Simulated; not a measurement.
Tl2S:

```xyz
3
Lattice="4.0500 0.0000 0.0000 -2.0250 3.5074 0.0000 0.0000 0.0000 6.0633" Properties=species:S:1:pos:R:3 pbc="T T T"
Tl    2.0250    1.1691    1.6626
Tl    0.0000    2.3383    4.4008
S     0.0000    0.0000    0.0000
```

The cell comes from a database or a generator and needn't be the stable form of this composition.

| Quantity | Value |
| --- | --- |
| Program | unnamed code |
| Task | relaxation of cell and atoms |
| Functional | r2SCAN |
| Potentials or basis | built-in PAW |
| Cutoff | 500 eV (not typed: the program's choice for these potentials) |
| k mesh | 8 × 8 × 5 |
| Occupations | fermi-dirac, width 0.05 eV |
| Spin | no spin polarisation |

At the start: volume 28.71 Å³/atom.

How do energy, volume and symmetry change on relaxing?

It ends after 7 steps and the volume is 31.79 Å³/atom (+10.7 %); space group P-3m1 (No. 164, to 0.05 Å).

Step by step:
```csv
step,energy change (eV),largest force (eV/Å),volume (Å³)
1,0.0000,0.1124,86.13
2,-0.0596,0.0011,93.79
3,-0.0603,0.0120,94.77
4,-0.0604,0.0181,95.13
5,-0.0606,0.0002,95.27
6,-0.0606,0.0003,95.37
7,-0.0613,0.0003,95.37
```

Final structure:
```xyz
3
Lattice="4.1798 0.0000 0.0000 -2.0899 3.6198 0.0000 0.0000 0.0000 6.3031" Properties=species:S:1:pos:R:3 pbc="T T T"
Tl    2.0899    1.2066    1.6621
Tl    0.0000    2.4132    4.6410
S     0.0000    0.0000    0.0000
```

Caveat: the plane-wave basis is chosen anew once the cell has moved, so the energies of steps on either side of that aren't comparable; the PAW data sets come from PBE, with cores solved anew for the run's functional, which leaves a small shift of forces and pressure.

The r2SCAN cell relaxation behind this (3 atoms in its input) took 34 s of wall time on 2 threads of Arm Neoverse V2, with a peak memory of 0.61 GiB. Command: `dft run input.yaml --threads 2 --pin off --max-ram 5632MiB --backend cpu --events-out ev --progress --plain --runs-dir out`. The host was shared, so the time is rough. The program was a development build.
